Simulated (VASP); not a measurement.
# Vacuum (Å) for one kind of calculation, face levels against surface energy, atoms not relaxed

VASP 6.6.1, surface energy with RPBE. Wanted: surface energy, atoms not relaxed within 0.02 J/m²; face levels within 0.04 eV.

How a row was found: one setting at a time is tightened, the rest of the input stays as it is, and the loosest value from which all tighter runs agree with the tightest within half of the tolerance is taken.

| Material | Surface energy, atoms not relaxed: vacuum (Å) | Face levels: vacuum (Å) |
|---|---|---|
| Ta (slab) | 9 | > 15 |
| CoO (slab) | ≤ 5 | 7 |
| Si (slab) | 7 | 12 |
| FeO (slab) | ≤ 7 | 9 |
| PbTe (slab) | 7 | 9 |
| Nb (slab) | 9 | 9 |
| Pd (slab) | ≤ 5 | 7 |

A ≤ means that even the loosest run tried was enough; a > means that the value before the tightest run was still off, so the need isn't settled.

In 6 of the 7 materials the face levels asks for a tighter value than the surface energy, atoms not relaxed, and in 1 both need the same.

Timing: 7 timed runs behind this (RPBE relaxation; inputs of 6 to 20 atoms) took 11 min to 2.3 h of wall time each (median 31 min), on 4 to 8 MPI ranks of various AMD EPYC and Intel Xeon processors. The hosts were shared with other jobs, which can slow a run.
